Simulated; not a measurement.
Sr₂NCl (started from an entry of an open crystallographic database), relaxed with r2SCAN: the symmetry is R-3m (No. 166, trigonal); a = 3.889 Å, c = 21.102 Å in the conventional setting, 23.03 Å³ an atom. Sr is surrounded by 3 N at 2.61 Å and 3 Cl at 3.13 Å; N is surrounded by 6 Sr at 2.61 Å; Cl is surrounded by 6 Sr at 3.13 Å. One-shot G0W0@r2SCAN on a 4×4×4 mesh (contour deformation, no spin-orbit coupling), from an r2SCAN gap of 2.206 eV over the mesh points (the G0W0 gap is direct on the mesh); the number N of bands summed and the screening cutoff rise together. No spin polarisation and no zero-point or thermal motion.

```
  N  cutoff (eV)  1000/N  G0W0 gap (eV)
165           80   6.061          2.958
362          140   2.762          3.107
```

Q: Lay a straight line in 1000/N through these rows.

A: The slope is -0.0452 eV per unit of 1000/N and the intercept 3.232 eV.

Q: Predict the gap at N = 652 (210 eV).

A: 3.232 + (-0.0452) × 1.534 = 3.163 eV; the run gives 3.196 eV, +0.033 eV from the line.

Q: With that run's result added, what limit do the last two rows suggest?

A: Their slope is (3.196 − 3.107)/(1.534 − 2.762) = -0.0725, which meets 1/N = 0 at 3.31 eV, against 3.232 eV from the first line. The slope steepens, so 1/N isn't yet asymptotic and the true limit probably lies higher still; the k mesh isn't extrapolated.

Time and hardware: 3 timed runs behind this (inputs of 4 atoms) took 2.1 to 24 min of wall time each, on 2 threads of Arm Neoverse V1. Launch command: `dft run input.yaml --threads 2 --pin off --max-ram 3686MiB --backend cpu --events-out ev --progress --plain --runs-dir out`. The hosts were shared, and the program was a development build.
